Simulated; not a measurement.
**GaN: a surface, (10-10), 4 layers**

What do the surfaces of GaN (10-10), 4 layers cost, and how tightly do they hold an electron? Methods of the runs shown: PAW. Its runs: bulk cell relaxed (PAW); bulk in the slab's orientation (PAW); the reference run (PAW); atoms relaxed (PAW); no images along the normal (PAW); core holes in 2p of Ga (PAW).

Program: an electronic-structure code. Level of theory: DFT, PBE, PAW with the program's default frozen-core files, scalar-relativistic. These are calculated values, not measurements.

**What is known from experiment.**

Reference works give room-temperature lattice constants of a = 3.189 Å and c = 5.185 Å [3] and a density of 6.1 g/cm³ [7]. Electron microscopy and diffraction on an epitaxial film on AlN-buffered sapphire gave spacings of 2.59 Å for (0002) and 2.76 Å for (10-10) [14], which match these constants to the precision quoted. The compiled linear expansion coefficients, probably means over a range above room temperature, are 3.17 × 10⁻⁶ /K along c and 5.59 × 10⁻⁶ /K along a [10]; the latter is high against the usual value of roughly 4 × 10⁻⁶ /K. A compiled Poisson's ratio of 0.378 for <0001>, from X-ray measurements of the relative changes of a and c [11], is unusual: the commonly accepted elastic constants give about 0.2 for uniaxial stress along c, and a strain ratio of about 0.5 for biaxial stress in the basal plane. Compiled Raman frequencies at room temperature are 145 (E2 low), 533 (A1 TO), 560 (E1 TO), 567 (E2 high) and 735 cm⁻¹ (A1 LO) [4]; an LO phonon energy of 91.2 meV [10] corresponds to the last of these. The molar specific heat is listed as 38 J/(mol K) at room temperature [5]. Calorimetry on solution-grown single crystals, n-type through oxygen donors, gave a Debye temperature of 863 ± 3 K from a fit between 300 and 1400 K, taken as independent of temperature and with a linear term for thermal expansion [6]. The compiled static dielectric constant is 9.5 perpendicular and 10.4 parallel to c [1], and the high-frequency constant is 5.35 [9].

The compiled band gap is 3.4 eV at 300 K and 3.5 eV at 0 K, and rises with pressure by 4.2 × 10⁻⁶ eV/bar [2]. Even the 0 K gap is lowered by zero-point motion, so a static-lattice gap should be larger. The A, B and C exciton transitions are listed at 3.4751 ± 0.0005, 3.4815 ± 0.001 and 3.493 ± 0.005 eV [4]. The corresponding exciton energies of 20 and 18.5 meV (A and B, photoreflectance) and 22.4 meV (C, photoluminescence) [4] are evidently binding energies; that of A is below the roughly 25 meV now usually accepted. Cyclotron resonance at 6 K gave an electron polaron mass of 0.22 m0 [4], which exceeds the bare band mass. An acoustic deformation potential of 8.54 eV for conduction electrons was deduced, without screening, from low-temperature mobilities of a two-dimensional electron gas [15]. In photoemission from a thick film on c-plane sapphire, Ga 3d and N 1s lie 17.67 and 394.96 eV below the valence-band maximum [8]. An A-plane film on R-plane sapphire, with the band edge extrapolated linearly to 2.06 ± 0.03 eV and Ga 3d at 19.70 eV [13], gives a Ga 3d separation in close agreement. For an unintentionally doped n-type epilayer on sapphire, a photoluminescence activation energy of 0.51 eV was interpreted as the capture barrier for DX-centre formation, with oxygen proposed as the donor [12]. That assignment is doubtful, since oxygen in GaN is known as a shallow donor at ambient pressure.

Sources

[1] a printed reference work, on semiconductor material properties and physical constants tables
[2] a printed reference work, on semiconductor band gaps and basic material parameters
[3] a printed reference work, on crystal structure and properties of common semiconductors
[4] a printed reference work, on lattice and electronic properties of gallium compounds
[5] a printed reference work, on thermal properties of wide bandgap nitride semiconductors
[6] "Heat capacity of $\alpha$-GaN: Isotope Effects" (2005, arXiv:cond-mat/0503522)
[7] a printed reference work, on crystal structures of III-V compound semiconductors
[8] "Valence band offset of β-Ga2O3/wurtzite GaN heterostructure measured by X-ray photoelectron spectroscopy" (2012, doi:10.1186/1556-276X-7-562)
[9] a printed reference work, on basic parameters of gallium nitride semiconductor
[10] a printed reference work, on material properties of III-nitride semiconductors and SiC
[11] a printed reference work, on physical properties of gallium and aluminum nitride
[12] "Metastability from Photoluminescence of n-type GaN" (2004, arXiv:cond-mat/0411224)
[13] "Band offsets of non-polar A-plane GaN/AlN and AlN/GaN heterostructures measured by X-ray photoemission spectroscopy" (2014, doi:10.1186/1556-276X-9-470)
[14] "Study of Edge and Screw Dislocation Density in GaN/Al2O3 Heterostructure" (2019, doi:10.3390/ma12244205)
[15] a printed reference work, on electron transport and Hall analysis of GaN

This is context; the session makes no direct comparison.

## (1) The system as given

The structure is hexagonal, space group P6_3mc (No. 186). Conventional cell: a = 3.068 Å, b = 3.068 Å, c = 5.001 Å, α = 90.00°, β = 90.00°, γ = 120.00°. Ga (site symmetry 3m) has 4 N at 1.88 Å as nearest neighbours. N (site symmetry 3m) has 4 Ga at 1.88 Å as nearest neighbours.

Structure file:

```xyz
4
Lattice="3.0681 0.0000 0.0000 -1.5340 2.6570 0.0000 0.0000 0.0000 5.0009" Properties=species:S:1:pos:R:3 pbc="T T T"
Ga    0.0000    1.7713    0.0000
Ga    1.5340    0.8857    2.5005
N     0.0000    1.7713    1.8804
N     1.5340    0.8857    4.3808
```

Atoms are numbered in the order of the input: Ga1, Ga2, N3, N4.

## (2) Bulk cell relaxed, PAW

input.yaml reads:

```yaml
crystal:
  lattice:
    - [3.068064046, 0.0, 0.0]
    - [-1.534032023, 2.6570214043, 0.0]
    - [0.0, 0.0, 5.000944395]
  atoms:
    - { symbol: Ga, position: [0.3333333333, 0.6666666667, 0.0] }
    - { symbol: Ga, position: [0.6666666667, 0.3333333333, 0.5] }
    - { symbol: "N", position: [0.3333333333, 0.6666666667, 0.376] }
    - { symbol: "N", position: [0.6666666667, 0.3333333333, 0.876] }
kpoints:
  mp_grid: { grid: [12, 12, 7] }
scf:
  occupations: { method: fermi_dirac, width: 0.02 }
hamiltonian:
  xc: pbe
  pseudopotentials: { kind: paw }
output:
  forces: true
  stress: true
relax:
  f_tol: 0.005
  max_steps: 40
  cell: {}
```

Run with:

```console
> dft run input.yaml --threads 3 --pin off --max-ram 8192MiB --backend cpu --events-out ev --progress --plain --runs-dir out
```

Log, shortened:

```text
[...]
Pseudopotentials: kind: paw
Pseudopotential: Ga, paw, valence charge 13, recommended cutoff 420 eV (normal)
Pseudopotential: N, paw, valence charge 5, recommended cutoff 420 eV (normal)
Functional definition: PBE
[...]
Crystal: 4 atoms, lattice volume = 40.767 Å³
Basis set: ecut = 420 eV, 785 PW (Γ), exchange–correlation on 48×48×72 points (8 copies of the dense FFT grid, shifted against one another)
Bands: 22, of which v1, the nominal top of the filled ones, is band 18 counted from 1 (17 counted from 0)
Symmetry: 12 space group operations
Space group: P63mc (ITA 186), of the structure as read, at distance tolerance 3.4e-5 Å
k-points: 76 of 1008 (time reversal used)
[...]
relax step   3: F+E_penalty+E_count = -8335.79785651 eV  Δ(F+E_penalty+E_count) = -9.295e-2 eV  max|allowed force component| = 1.798e-2 eV/Å  Δτ_max = 0.0012 Å  P = +2.067 GPa  Ω = 46.256 Å³  energy of the carried Pulay correction = -1.820e-2 eV  (7 SCF iters, dr2 threshold 4.00e-7 eV, accepted)
[...]
relax step   4: F+E_penalty+E_count = -8335.79904152 eV  Δ(F+E_penalty+E_count) = -1.185e-3 eV  max|allowed force component| = 6.843e-2 eV/Å  Δτ_max = 0.0036 Å  P = -0.070 GPa  Ω = 46.780 Å³  energy of the carried Pulay correction = -1.982e-2 eV  (6 SCF iters, dr2 threshold 4.00e-7 eV, accepted)
[...]
SCF iter   3: F=—  HF=-8335.799555 eV  |F-HF|=—  |Δ(HF+E_count)|=   3.64e-6  Δρ=4.87e-5  dr2=1.00e-6  ethr=7.44e-8  ⟨swp⟩=2.0  Hψ=2937  notcnv=0
```

## (3) The output, continued: bulk cell relaxed

The log, continued:

```text
SCF iter   4: F=-8335.799555 eV  HF=-8335.799555 eV  |F-HF|=1.19e-7  |Δ(HF+E_count)|=   5.62e-8  Δρ=2.36e-5  dr2=2.34e-7  ethr=1.11e-9  ⟨swp⟩=5.0  Hψ=6572  notcnv=0
SCF 5 converged in 4 iterations: F = -8335.799555 eV  dr2 = 2.34e-7
relax step   5: F+E_penalty+E_count = -8335.79955476 eV  Δ(F+E_penalty+E_count) = -5.132e-4 eV  max|allowed force component| = 7.951e-4 eV/Å  Δτ_max = 0.0030 Å  P = +0.007 GPa  Ω = 46.758 Å³  energy of the carried Pulay correction = -1.976e-2 eV  (4 SCF iters, dr2 threshold 4.00e-7 eV, accepted)
Initial wavefunctions: pseudopotential atomic-orbital guess (no wavefunctions were taken with the density)
iter 1 solved again at ethr=4.94e-7 eV; its pass at ethr=3.10e-3 eV (dr2=1.78e-4 eV) is discarded
SCF iter   1: F=—  HF=-8335.826889 eV  |F-HF|=—  |Δ(HF+E_count)|=         —  Δρ=1.99e-3  dr2=1.48e-4  ethr=4.94e-7  ⟨swp⟩=2.5  Hψ=10593  notcnv=0
preconditioner: auto → Resta (q_TF=auto, 2.612 Å⁻¹)  ε∞=4.9  [insulator: Δε(μ)=1.753 eV  Ē_g=16.424 eV  σ=0.020 eV  W_gap=1.00  n_scr=22 (ndim 8)  ℏωp=32.6 eV  f_vac=0.012  D(μ)=0.00/eV (n_scr^D=0)  ε∞_Penn≈4.9]
SCF iter   2: F=—  HF=-8335.834145 eV  |F-HF|=—  |Δ(HF+E_count)|=   7.26e-3  Δρ=1.00e-3  dr2=3.53e-5  ethr=4.10e-7  ⟨swp⟩=2.0  Hψ=2331  notcnv=0
SCF iter   3: F=—  HF=-8335.836345 eV  |F-HF|=—  |Δ(HF+E_count)|=   2.20e-3  Δρ=3.60e-4  dr2=4.09e-6  ethr=9.81e-8  ⟨swp⟩=2.4  Hψ=2655  notcnv=0
SCF iter   4: F=—  HF=-8335.836648 eV  |F-HF|=—  |Δ(HF+E_count)|=   3.03e-4  Δρ=4.22e-5  dr2=3.52e-7  ethr=1.14e-8  ⟨swp⟩=2.0  Hψ=3040  notcnv=0
SCF iter   5: F=—  HF=-8335.836646 eV  |F-HF|=—  |Δ(HF+E_count)|=   1.24e-6  Δρ=1.51e-5  dr2=2.20e-8  ethr=9.79e-10  ⟨swp⟩=2.0  Hψ=2997  notcnv=0
SCF iter   6: F=—  HF=-8335.836647 eV  |F-HF|=—  |Δ(HF+E_count)|=   4.94e-7  Δρ=3.76e-6  dr2=6.37e-9  ethr=6.12e-11  ⟨swp⟩=2.0  Hψ=3040  notcnv=0
SCF iter   7: F=—  HF=-8335.836647 eV  |F-HF|=—  |Δ(HF+E_count)|=  2.62e-10  Δρ=8.55e-7  dr2=5.01e-10  ethr=1.77e-11  ⟨swp⟩=3.0  Hψ=3040  notcnv=0
SCF iter   8: F=—  HF=-8335.836647 eV  |F-HF|=—  |Δ(HF+E_count)|=  2.04e-10  Δρ=4.38e-7  dr2=1.24e-10  ethr=1.39e-12  ⟨swp⟩=2.7  Hψ=2842  notcnv=0
SCF iter   9: F=-8335.836647 eV  HF=-8335.836647 eV  |F-HF|=3.64e-12  |Δ(HF+E_count)|=  1.46e-11  Δρ=8.93e-8  dr2=4.84e-12  ethr=1.00e-12  ⟨swp⟩=4.0  Hψ=6064  notcnv=0
SCF 6 converged in 9 iterations: F = -8335.836647 eV  dr2 = 4.84e-12
relax step   6: F+E_penalty+E_count = -8335.83664688 eV  Δ(F+E_penalty+E_count) = -3.709e-2 eV  max|allowed force component| = 2.354e-4 eV/Å  Δτ_max = 0.0000 Å  P = +1.026 GPa  Ω = 46.758 Å³  stress off target by 1.04e0 GPa  SCF on the basis re-selected at this cell (its energy is not comparable with the rows above)  (9 SCF iters)
basis re-selected at this cell: Δ(F+E_penalty+E_count) = -3.709e-2 eV, ΔP = +1.020 GPa vs the last step (what re-selecting the basis moved, of the pressure what is left beyond the Pulay correction that the steps carried, after the strain that the cell walked since its last selection, with what the two solves' SCF thresholds leave and, on support functions, any second-order correction that the steps lacked; it is no measure of the basis error at this ecutwfc). This SCF's stress stands 1.04e0 GPa from its target on what of the cell is left free (relax.cell.stress_tol is 5.00e-2 GPa) and its largest allowed force component is 2.35e-4 eV/Å (relax.f_tol is 5.00e-3 eV/Å): not within both, so this SCF does not close the relaxation
Crystal: 4 atoms, lattice volume = 47.024 Å³
iter 1 solved again at ethr=1.65e-6 eV; its pass at ethr=3.10e-3 eV (dr2=5.94e-4 eV) is discarded
SCF iter   1: F=—  HF=-8335.836817 eV  |F-HF|=—  |Δ(HF+E_count)|=         —  Δρ=1.06e-3  dr2=6.01e-4  ethr=1.65e-6  ⟨swp⟩=2.5  Hψ=7967  notcnv=0
preconditioner: auto → Resta (q_TF=auto, 2.609 Å⁻¹)  ε∞=4.9  [insulator: Δε(μ)=1.704 eV  Ē_g=16.383 eV  σ=0.020 eV  W_gap=1.00  n_scr=22 (ndim 8)  ℏωp=32.5 eV  f_vac=0.012  D(μ)=0.00/eV (n_scr^D=0)  ε∞_Penn≈4.9]
SCF iter   2: F=—  HF=-8335.836660 eV  |F-HF|=—  |Δ(HF+E_count)|=   1.58e-4  Δρ=2.28e-4  dr2=2.55e-5  ethr=1.65e-6  ⟨swp⟩=2.0  Hψ=2129  notcnv=0
SCF iter   3: F=—  HF=-8335.836673 eV  |F-HF|=—  |Δ(HF+E_count)|=   1.36e-5  Δρ=1.38e-4  dr2=8.17e-6  ethr=7.07e-8  ⟨swp⟩=1.0  Hψ=1672  notcnv=0
SCF iter   4: F=—  HF=-8335.836676 eV  |F-HF|=—  |Δ(HF+E_count)|=   3.12e-6  Δρ=3.09e-5  dr2=4.11e-7  ethr=2.27e-8  ⟨swp⟩=3.0  Hψ=3277  notcnv=0
SCF iter   5: F=-8335.836676 eV  HF=-8335.836676 eV  |F-HF|=1.15e-7  |Δ(HF+E_count)|=   1.67e-7  Δρ=1.62e-5  dr2=7.41e-8  ethr=1.11e-9  ⟨swp⟩=4.0  Hψ=6074  notcnv=0
SCF 7 converged in 5 iterations: F = -8335.836676 eV  dr2 = 7.41e-8
relax step   7: F+E_penalty+E_count = -8335.83667637 eV  Δ(F+E_penalty+E_count) = -2.950e-5 eV  max|allowed force component| = 1.400e-3 eV/Å  Δτ_max = 0.0000 Å  P = +0.029 GPa  Ω = 47.024 Å³  energy of the carried Pulay correction = -8.433e-4 eV  (5 SCF iters, dr2 threshold 4.00e-7 eV, accepted)
iter 1 solved again at ethr=2.28e-8 eV; its pass at ethr=3.10e-3 eV (dr2=8.22e-6 eV) is discarded
SCF iter   1: F=—  HF=-8335.837478 eV  |F-HF|=—  |Δ(HF+E_count)|=         —  Δρ=3.44e-5  dr2=1.39e-7  ethr=2.28e-8  ⟨swp⟩=3.1  Hψ=11919  notcnv=0
preconditioner: auto → Resta (q_TF=auto, 2.609 Å⁻¹)  ε∞=4.9  [insulator: Δε(μ)=1.712 eV  Ē_g=16.384 eV  σ=0.020 eV  W_gap=1.00  n_scr=22 (ndim 8)  ℏωp=32.5 eV  f_vac=0.012  D(μ)=0.00/eV (n_scr^D=0)  ε∞_Penn≈4.9]
SCF iter   2: F=—  HF=-8335.837485 eV  |F-HF|=—  |Δ(HF+E_count)|=   7.28e-6  Δρ=1.96e-5  dr2=5.88e-8  ethr=3.85e-10  ⟨swp⟩=2.0  Hψ=2174  notcnv=0
SCF iter   3: F=—  HF=-8335.837485 eV  |F-HF|=—  |Δ(HF+E_count)|=   1.62e-7  Δρ=4.87e-6  dr2=9.56e-9  ethr=1.63e-10  ⟨swp⟩=2.5  Hψ=3040  notcnv=0
SCF iter   4: F=—  HF=-8335.837485 eV  |F-HF|=—  |Δ(HF+E_count)|=   5.13e-9  Δρ=1.69e-6  dr2=1.09e-9  ethr=2.66e-11  ⟨swp⟩=2.0  Hψ=3033  notcnv=0
SCF iter   5: F=—  HF=-8335.837485 eV  |F-HF|=—  |Δ(HF+E_count)|=   1.77e-9  Δρ=9.23e-7  dr2=4.25e-10  ethr=3.02e-12  ⟨swp⟩=2.0  Hψ=2937  notcnv=0
SCF iter   6: F=-8335.837485 eV  HF=-8335.837485 eV  |F-HF|=5.46e-12  |Δ(HF+E_count)|=  3.73e-10  Δρ=1.67e-7  dr2=1.08e-11  ethr=1.00e-12  ⟨swp⟩=2.8  Hψ=6873  notcnv=0
SCF 8 converged in 6 iterations: F = -8335.837485 eV  dr2 = 1.08e-11
relax step   8: F+E_penalty+E_count = -8335.83748497 eV  Δ(F+E_penalty+E_count) = -8.086e-4 eV  max|allowed force component| = 1.413e-3 eV/Å  Δτ_max = 0.0000 Å  P = +0.036 GPa  Ω = 47.024 Å³  stress off target by 4.46e-2 GPa  SCF on the basis re-selected at this cell (its energy is not comparable with the rows above)  (6 SCF iters)
basis re-selected at this cell: Δ(F+E_penalty+E_count) = -8.086e-4 eV, ΔP = +0.006 GPa vs the last step (what re-selecting the basis moved, of the pressure what is left beyond the Pulay correction that the steps carried, after the strain that the cell walked since its last selection, with what the two solves' SCF thresholds leave and, on support functions, any second-order correction that the steps lacked; it is no measure of the basis error at this ecutwfc). This SCF's stress stands 4.46e-2 GPa from its target on what of the cell is left free (relax.cell.stress_tol is 5.00e-2 GPa) and its largest allowed force component is 1.41e-3 eV/Å (relax.f_tol is 5.00e-3 eV/Å): within both
SCF converged after 6 iterations
Free energy (F): -8335.837485 eV
Harris-Foulkes:  -8335.837485 eV  (|F-HF|=5.46e-12)
Internal energy: -8335.837485 eV  (E = F + TS)
E sigma→0 (E₀):  -8335.837485 eV
Fermi energy:    10.129840 eV
--- Per-component energies (eV) ---
  E_band       = -24.011905
  E_kinetic    = 492.198189
  E_local      = -3949.385274  (includes V_loc(G=0)·N_el)
  E_nonlocal   = 948.672290
  E_hartree    = 1813.551023
  E_xc         = -256.809431
  E_vxc        = -267.233875  (∫ρ·V_xc dr)
  E_paw        = -4240.952610  (= ΣΔE_a)
  E_vpaw       = -875.365614  (= ΣTr[D̂ρ^β])
  E_aug_tail   = 0.000157  (compensation charges beyond the density's cutoff)
  E_ewald      = -3143.111829
  E_smearing   = -0.000000  (= −TS)
  E_closure    = 0.000000  (closes the sum)
  Σ components = -8335.837485   (vs F -8335.837485, Δ=0.00e0)
--- Forces (eV/Å), atoms counted from 1 ---
  atom   1  Ga     0.00000000    -0.00000000    -0.00141365
  atom   2  Ga     0.00000000     0.00000000    -0.00141365
  atom   3  N     -0.00000000    -0.00000000     0.00141279
  atom   4  N     -0.00000000     0.00000000     0.00141279
  max |Σ_I F_I| component: 1.72e-6 eV/Å
--- Stress (GPa, compression-positive) ---
        0.031208       0.000000      -0.000000
        0.000000       0.031208       0.000000
       -0.000000       0.000000       0.044593
  P = ⅓ Tr σ = 0.0357 GPa (0.357 kbar)
--- Relaxed structure (6 steps of the walk, 6 accepted, 2 SCFs on fresh bases) ---
  F+E_penalty+E_count = -8335.83748497 eV   max|allowed force component| = 1.413e-3 eV/Å   (the final SCF, on the basis selected at the relaxed cell)
  cell:  # Å, volume = 47.0239 Å³
    - [3.218186242577681, 0.0, 0.0]
    - [-1.6090931212888404, 2.787031040181861, 1.5859655967322963e-33]
    - [0.0, 2.9850439852854853e-33, 5.2428332617581646]
  atoms:
    - { symbol: Ga, position: [0.3333333333333333, 0.6666666666666666, -0.0003522247258132195] }
    - { symbol: Ga, position: [0.6666666666666666, 0.3333333333333333, 0.49964777527418663] }
    - { symbol: N, position: [0.3333333333333333, 0.6666666666666666, 0.37635222472581314] }
    - { symbol: N, position: [0.6666666666666666, 0.3333333333333333, 0.876352224725813] }
```

Run time: 17 s. Hardware: 3 threads of Intel Xeon Platinum 8488C (Sapphire Rapids), shared host; peak memory 0.48 GiB.

Relaxation path:

```tsv
step	energy from step 1 (eV/cell)	largest force component (eV/Å)	pressure (GPa)	volume (Å³)
1	0.0000	0.0168	33.70	40.77
2	-0.4475	0.0225	12.70	44.02
3	-0.5404	0.0180	2.07	46.26
4	-0.5416	0.0684	-0.07	46.78
5	-0.5421	0.0008	0.01	46.76
6	-0.5792	0.0002	1.03	46.76
7	-0.5792	0.0014	0.03	47.02
8	-0.5800	0.0014	0.04	47.02
```

Step 1 is the start. Steps 6, 8 repeat the geometry before on a plane-wave basis chosen anew for that cell, so the energy can jump there without any move; the table keeps such jumps.

| input's cell | before | after | change |
| --- | --- | --- | --- |
| a (Å) | 3.068 | 3.218 | +4.9 % |
| b (Å) | 3.068 | 3.218 | +4.9 % |
| c (Å) | 5.001 | 5.243 | +4.8 % |
| volume (Å³/atom) | 10.19 | 11.76 | +15.3 % |

## (4) Bulk in the slab's orientation, PAW

input.yaml reads:

```yaml
crystal:
  lattice:
    - [-1.6090931213, 2.7870310402, 0.0]
    - [0.0, 0.0, 5.2428332618]
    - [4.8272793639, 2.7870310402, 0.0]
  atoms:
    - { symbol: Ga, position: [0.5, 0.999647775, 0.166666667] }
    - { symbol: Ga, position: [0.0, 0.999647775, 0.666666667] }
    - { symbol: Ga, position: [0.0, 0.499647775, 0.333333333] }
    - { symbol: Ga, position: [0.5, 0.499647775, 0.833333333] }
    - { symbol: "N", position: [0.5, 0.376352225, 0.166666667] }
    - { symbol: "N", position: [0.0, 0.376352225, 0.666666667] }
    - { symbol: "N", position: [0.0, 0.876352225, 0.333333333] }
    - { symbol: "N", position: [0.5, 0.876352225, 0.833333333] }
kpoints:
  mp_grid: { grid: [8, 5, 5] }
scf:
  occupations: { method: fermi_dirac, width: 0.02 }
hamiltonian:
  xc: pbe
  pseudopotentials: { kind: paw }
output:
  forces: true
  stress: true
  eigenvalues: true
```

Run with:

```console
> dft run input.yaml --threads 3 --pin off --max-ram 8192MiB --backend cpu --events-out ev --progress --plain --runs-dir out
```

Log, shortened:

```text
[...]
[... 4 set-up lines as earlier in the session ...]
[...]
Crystal: 8 atoms, lattice volume = 94.048 Å³
Basis set: ecut = 420 eV, 1865 PW (Γ), exchange–correlation on 48×72×80 points (8 copies of the dense FFT grid, shifted against one another)
[...]
  atom   5  N      0.00001523     0.00000879     0.00132772
  atom   6  N      0.00001523     0.00000879     0.00132772
  atom   7  N     -0.00001523    -0.00000879     0.00132772
  atom   8  N     -0.00001523    -0.00000879     0.00132772
[...]
--- Stress (GPa, compression-positive) ---
        0.026235      -0.002535      -0.000000
       -0.002535       0.029162       0.000000
        0.000000       0.000000       0.038478
  P = ⅓ Tr σ = 0.0313 GPa (0.313 kbar)
--- Band table (eV; the first three rows and the last of 45) ---
[...]
```

Wall time 3.9 s (3 threads of Intel Xeon Platinum 8488C (Sapphire Rapids), shared host); peak memory 0.48 GiB.

This run gives: pressure 0.03 GPa; gap on the k mesh 1.71 eV.

## (5) The slab

The slab cell holds 8 atoms: a = 3.218 Å, b = 5.243 Å, c = 19.716 Å, α = 90.00°, β = 90.00°, γ = 90.00°.

[end of part 1 of 3]
